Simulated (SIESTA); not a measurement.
**GaP under changes of volume**

One of the cells (20.236 Å³/atom); the others are scaled copies at fixed shape and fractional positions:

```
Ga P
1.0
     3.84172    0.00000    0.00000
    -1.92086    3.32703    0.00000
     0.00000    0.00000    6.33293
Ga P
2 2
Direct
  0.33333 0.66667 0.00005
  0.66667 0.33333 0.50005
  0.33333 0.66667 0.37395
  0.66667 0.33333 0.87395
```

Measurements of this composition are mostly on another form, of space group No. 216.

- Program: SIESTA 5.4.2
- Functional: LDA
- Potentials or basis: PseudoDojo 0.4 standard (LDA files)
- Basis: DZP (energy shift 0.003 Ry; two zetas on semicore shells)
- Grid cutoff: 800 Ry
- Energy shift: 0.003 Ry
- k mesh: 8 × 8 × 4
- Occupations: fermi-dirac, width 0.05 eV
- Spin: no spin polarisation

```csv
volume (Å³/atom),energy over the lowest point (meV/atom),pressure (GPa),gap on the mesh (eV),largest force (eV/Å)
19.022,?,?,?,?
19.427,0.89,1.3,1.31,0.015
19.831,0.00,-0.6,1.25,0.007
20.236,3.58,-2.2,1.20,0.000
20.641,11.18,-3.7,1.15,0.006
21.046,22.39,-5.1,1.10,0.013
21.450,36.84,-6.3,1.05,0.018
```

Question: What does the run at 19.022 Å³/atom give?

Answer: Energy over the lowest point 6.79 meV/atom; pressure 3.4 GPa; gap on the mesh 1.28 eV; largest force 0.024 eV/Å.

Worked out: A Birch-Murnaghan fit of order 3 (a polynomial in V^(-2/3)) to the other rows has its minimum at 19.70 Å³/atom with B0 = V·E''(V) = 89 GPa and B' = 4.1 at fixed shape and positions, which overstates the stiffness. It gives 6.73 meV/atom at 19.022 Å³/atom, against the run's 6.79, and -dE/dV = 3.4 GPa, against 3.4. A straight line through the other rows of the gap, of slope -2.6 eV per unit of ln V, extrapolates to 1.36 eV, against the run's 1.28.

Energies are extrapolated to zero smearing.

Caveats: the basis of atomic orbitals isn't converged, which shifts pressures, moduli and gaps.

A mesh can miss the band edges. Spin-orbit coupling on Ga is left out.

Cost: 7 timed runs behind this (LDA single point; inputs of 4 atoms) needed 2.2 to 2.5 min of wall time each (median 2.3 min), on one thread of Arm Neoverse V1. Launch command of the longest: `siesta < GaP.fdf > GaP.out 2>&1`. The hosts were shared, so the times are rough.
